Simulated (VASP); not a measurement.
# CuO (Tenorite) (C2/c) in VASP: a series of runs, part 2 of 3

VASP 6.6.1. The steps go on from the part before.

## Step 4: Electric field gradients, PBE

The input, INCAR:

```
SYSTEM = CuO
ALGO = Fast
EDIFF = 1E-8
ENCUT = 520
GGA = PE
ISIF = 2
ISMEAR = 0
LASPH = .True.
LCHARG = .False.
LEFG = .True.
LREAL = .False.
LWAVE = .False.
NELM = 80
PREC = Accurate
SIGMA = 0.02
```

The input, KPOINTS:

```
k-points
0
Gamma
  10 10 5
  0 0 0
```

The input, POSCAR:

```
CuO
1.0
    2.3418500000     -1.7113000000      0.0000000000
    2.3418500000      1.7113000000      0.0000000000
   -0.8500274268      0.0000000000      5.0578693947
Cu O
2 2
Direct
    0.5000000000      0.0000000000      0.5000000000
    0.0000000000      0.5000000000      0.0000000000
    0.4184000000      0.5816000000      0.7500000000
    0.5816000000      0.4184000000      0.2500000000
```

Potentials or basis: VASP PAW PBE potentials, release 64 (Cu, O).

The run is started by

```bash
> cat potpaw_PBE.64/Cu/POTCAR potpaw_PBE.64/O/POTCAR > POTCAR
> mpirun -np 1 vasp_std > vasp.out
```

OUTCAR:

```text
SYSTEM = CuO
   EDIFF = 1E-8
   ENCUT = 520
   GGA = PE
   ISIF = 2
   ISMEAR = 0
   LASPH = .True.
   LREAL = .False.
   NELM = 80
   PREC = Accurate

 ion  position               nearest neighbor table
   1  0.500  0.000  0.500-   3 1.95   4 1.95   4 1.96   3 1.96
   2  0.000  0.500  0.000-   4 1.95   3 1.95   4 1.96   3 1.96
   3  0.418  0.582  0.750-   2 1.95   1 1.95   2 1.96   1 1.96
   4  0.582  0.418  0.250-   1 1.95   2 1.95   2 1.96   1 1.96

  LATTYP: Found a base centered monoclinic cell.
 ALAT       =     4.6837000000
 B/A-ratio  =     0.7307470589
 C/A-ratio  =     1.0950317057
 COS(beta)  =    -0.1657361228

  Lattice vectors:

 A1 = (   2.3418500000,  -1.7113000000,   0.0000000000)
 A2 = (   2.3418500000,   1.7113000000,   0.0000000000)
 A3 = (  -0.8500274268,   0.0000000000,   5.0578693947)

Analysis of symmetry for initial positions (statically):
=====================================================================
 Subroutine PRICEL returns:
 Original cell was already a primitive cell.

 Routine SETGRP: Setting up the symmetry group for a
 base centered monoclinic supercell.

 Subroutine GETGRP returns: Found  4 space group operations
 (whereof  2 operations were pure point group operations)
 out of a pool of  4 trial point group operations.

The static configuration has the point symmetry S_2 .
 The point group associated with its full space group is C_2h.

Analysis of symmetry for dynamics (positions and initial velocities):
=====================================================================
 Subroutine PRICEL returns:
 Original cell was already a primitive cell.

 Routine SETGRP: Setting up the symmetry group for a
 base centered monoclinic supercell.
[... 747 lines left out ...]

  FORCE on cell =-STRESS in cart. coord.  units (eV):
  Direction    XX          YY          ZZ          XY          YZ          ZX
  --------------------------------------------------------------------------------------
  -------------------------------------------------------------------------------------
  Total        1.5946731      1.8191509      1.4165782      0.0000000      0.0000000     -0.3419016
  in kB       63.0230487     71.8946331     55.9845640      0.0000000      0.0000000    -13.5122885
  external PRESSURE =      63.6340819 kB  Pullay stress =       0.0000000 kB

 VOLUME and BASIS-vectors are now :
 -----------------------------------------------------------------------------
  energy-cutoff  :      520.00
  volume of cell :       40.54
      direct lattice vectors                 reciprocal lattice vectors
     2.341850000 -1.711300000  0.000000000     0.213506416 -0.292175539  0.035881968
     2.341850000  1.711300000  0.000000000     0.213506416  0.292175539  0.035881968
    -0.850027427  0.000000000  5.057869395     0.000000000  0.000000000  0.197711709

 POSITION                                       TOTAL-FORCE (eV/Angst)
 -----------------------------------------------------------------------------------
      0.74591     -0.85565      2.52893        -0.000000      0.000000      0.000000
      1.17092      0.85565      0.00000        -0.000000      0.000000      0.000000
      1.70433      0.27928      3.79340         0.000000     -0.218321      0.000000
      2.12934     -0.27928      1.26447         0.000000      0.218321      0.000000
 -----------------------------------------------------------------------------------
    total drift:                                0.000000      0.000000     -0.000000

  FREE ENERGIE OF THE ION-ELECTRON SYSTEM (eV)
  ---------------------------------------------------
  free  energy   TOTEN  =       -19.5213935376 eV

  energy  without entropy=      -19.5208736119  energy(sigma->0) =      -19.52113357

 Electric field gradients (V/A^2)
---------------------------------------------------------------------
 ion       V_xx      V_yy      V_zz      V_xy      V_xz      V_yz
---------------------------------------------------------------------
   1      -2.918   -12.022    14.939    17.899    -5.619     6.995
   2      -2.918   -12.022    14.939   -17.899    -5.619    -6.995
   3      13.213   -23.688    10.475     0.000   -17.351     0.000
   4      13.213   -23.688    10.475    -0.000   -17.351    -0.000
---------------------------------------------------------------------

 Electric field gradients after diagonalization (V/A^2)
 (convention: |V_zz| > |V_xx| > |V_yy|)
----------------------------------------------------------------------
 ion       V_xx      V_yy      V_zz     asymmetry (V_yy - V_xx)/ V_zz
----------------------------------------------------------------------
   1      16.825    10.995   -27.820       0.210
   2      16.825    10.995   -27.820       0.210
   3     -23.688    -5.561    29.249       0.620
   4     -23.688    -5.561    29.249       0.620
----------------------------------------------------------------------

           NMR quadrupolar parameters

 Cq : quadrupolar parameter    Cq=e*Q*V_zz/h
 eta: asymmetry parameters     (V_yy - V_xx)/ V_zz
 Q  : nuclear electric quadrupole moment in mb (millibarn)
----------------------------------------------------------------------
 ion       Cq(MHz)       eta       Q (mb)
----------------------------------------------------------------------
   1      -0.067       0.210       1.000
   2      -0.067       0.210       1.000
   3       0.071       0.620       1.000
   4       0.071       0.620       1.000
----------------------------------------------------------------------
```

stdout:

```text
POSCAR found type information on POSCAR CuO
 POSCAR found :  2 types and       4 ions
 scaLAPACK will be used
 LDA part: xc-table for (Slater+PW92), standard interpolation
 POSCAR, INCAR and KPOINTS ok, starting setup
 FFT: planning ... GRIDC
 FFT: planning ... GRID_SOFT
 FFT: planning ... GRID
 WAVECAR not read
 entering main loop
ion   1
     0.0000464   -18.4663419    -9.0505183    -7.7488495     4.3942505    -6.1204188
     0.0000639   -18.4663417    -9.0505181    -7.7488494     4.3942505    -6.1204188
     0.0000880   -18.4663413    -9.0505179    -7.7488493     4.3942504    -6.1204186
     0.0001211   -18.4663405    -9.0505176    -7.7488489     4.3942502    -6.1204184

     0.0000464   -15.7336234    -6.1207817   -11.8692625     5.0349278    -3.8645425
     0.0000639   -15.7353727    -6.1216704   -11.8698998     5.0352986    -3.8651360
     0.0000880   -15.7382820    -6.1231486   -11.8709599     5.0359129    -3.8661210
     0.0001211   -15.7430967    -6.1255953   -11.8727143     5.0369255    -3.8677479

ion   2
     0.0000464    18.4663419     9.0505183    -7.7488495     4.3942505    -6.1204188
     0.0000639    18.4663417     9.0505181    -7.7488494     4.3942505    -6.1204188
     0.0000880    18.4663413     9.0505179    -7.7488493     4.3942504    -6.1204186
     0.0001211    18.4663405     9.0505176    -7.7488489     4.3942502    -6.1204184

     0.0000464    15.7336234     6.1207817   -11.8692625     5.0349278    -3.8645425
     0.0000639    15.7353727     6.1216704   -11.8698998     5.0352986    -3.8651360
     0.0000880    15.7382820     6.1231486   -11.8709599     5.0359129    -3.8661210
     0.0001211    15.7430967     6.1255953   -11.8727143     5.0369255    -3.8677479

ion   3

ion   4
```

Run time: 52 s. Hardware: 1 thread of Intel Xeon 6975P-C (Granite Rapids), shared host; peak memory 0.23 GiB.

What came out:

| Quantity | Value |
| --- | --- |
| Free energy | -19.5214 eV |
| Pressure | 6.4 GPa |
| Largest force | 0.218 eV/Å |
| Band gap on the k mesh | none (metal or under the smearing width) |

Forces in eV/Å, atoms in the order of the input:
```
Cu   0.000  0.000  0.000
Cu   0.000  0.000  0.000
O    0.000 -0.218  0.000
O    0.000  0.218  0.000
```

Electric field gradients, principal values (V/Å²):
```
atom     Vxx      Vyy      Vzz
1 Cu  10.995   16.825  -27.820
2 Cu  10.995   16.825  -27.820
 3 O  -5.561  -23.688   29.249
 4 O  -5.561  -23.688   29.249
```

Caveat: the run has no spin polarisation; semilocal functionals often make such compounds metallic where correlation or magnetic order opens a gap, which also shifts bond lengths. With open d or f shells a metallic result of PBE can be an artefact of self-interaction; +U or a hybrid may open a gap.

(Continued in part 3 of 3.)
